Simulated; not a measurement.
# MnRh: magnetic order and moments

An exercise on one series of results from a longer session: the logs are not shown, and one member is left open.

Method: DFT PBE, scalar-relativistic, plane waves, PAW.

## The system as given

Symmetry: P4/mmm, No. 123, tetragonal system. The conventional cell has a = 2.779 Å, b = 2.779 Å, c = 3.560 Å, α = 90.00°, β = 90.00°, γ = 90.00°. Mn (site symmetry 4/mmm) has 8 Rh at 2.65 Å and 4 Mn at 2.78 Å as nearest neighbours. Around Rh (site symmetry 4/mmm) lie 8 Mn at 2.65 Å and 4 Rh at 2.78 Å.

As a file:

```cif
data_structure
_symmetry_space_group_name_H-M 'P 1'
_symmetry_Int_Tables_number 1
_cell_length_a 2.7789
_cell_length_b 2.7789
_cell_length_c 3.5600
_cell_angle_alpha 90.000
_cell_angle_beta 90.000
_cell_angle_gamma 90.000
_cell_volume 27.49
loop_
_atom_site_label
_atom_site_type_symbol
_atom_site_fract_x
_atom_site_fract_y
_atom_site_fract_z
_atom_site_occupancy
Mn1 Mn 0.00000 0.00000 0.00000 1
Rh1 Rh 0.50000 0.50000 0.50000 1
```

The structure comes from the Crystallography Open Database; it is used as listed.

The first run:

Input file input.yaml:

```yaml
crystal:
  lattice:
    - [2.7789296501, 0.0, 0.0]
    - [0.0, 2.7789296501, 0.0]
    - [0.0, 0.0, 3.56]
  atoms:
    - { symbol: Mn, position: [0.0, 0.0, 0.0], spin: 4.0 }
    - { symbol: Rh, position: [0.5, 0.5, 0.5] }
basis:
  ecutwfc: 420
kpoints:
  mp_grid: { grid: [6, 6, 6] }
hamiltonian:
  xc: pbe
scf:
  occupations: { method: gaussian, width: 0.1 }
output:
  forces: true
  stress: true
  eigenvalues: true
  populations: true
magnetization:
  spin_polarized: true
```

The run is started by

```console
dft run input.yaml --threads 1 --pin off --max-ram 2560MiB --backend cpu --events-out ev --progress --plain --runs-dir out
```

Steps of the session up to this table: A first look at the start; The base run; Magnetic start: no spin polarisation; Magnetic start: ferromagnetic; Magnetic start: large parallel starting moments; Magnetic start: antiferromagnetic, doubled cell, propagation vector (0, 0, 1/2); Start: antiferromagnetic, doubled cell, propagation vector (0, 1/2, 0); Magnetic start: ferromagnetic, doubled cell; Magnetic start: antiferromagnetic, doubled cell, propagation vector (0, 1/2, 1/2); Magnetic start: small parallel starting moments.

One of the session's tables, all rows but one given; the rest of the session is left out.

It belongs to the step «Which state is lowest». 

```
                                                            start  energy above the lowest (meV/atom)  pressure (GPa)
antiferromagnetic, doubled cell, propagation vector (0, 1/2, 1/2)                                0.00            -1.0
  antiferromagnetic, doubled cell, propagation vector (0, 1/2, 0)                                20.5            -1.5
  antiferromagnetic, doubled cell, propagation vector (0, 0, 1/2)                                   ?               ?
                                                    ferromagnetic                                87.9             0.5
                                  large parallel starting moments                                87.9             0.5
                                  small parallel starting moments                                87.9             0.5
                                                          no spin                                 323           -20.3
```

Q: Estimate the row for antiferromagnetic, doubled cell, propagation vector (0, 0, 1/2) from the others.

**Answer.** energy above the lowest (meV/atom): 64.4; pressure (GPa): 1.8. In the column «energy above the lowest (meV/atom)» it lies between antiferromagnetic, doubled cell, propagation vector (0, 1/2, 0) (20.5) and ferromagnetic (87.9).

Limits of these values: Where the doubled cell's mesh is not equivalent to the base mesh, its energy counts from a parallel run in the same cell.

Run times: 10 of the runs behind this (PBE single point; inputs of 2 to 4 atoms) took 4.5 s to 4.5 min of wall time each (median 33 s), on one thread of Arm Neoverse V2. The hosts were shared, so the times are rough. The program was a development build.
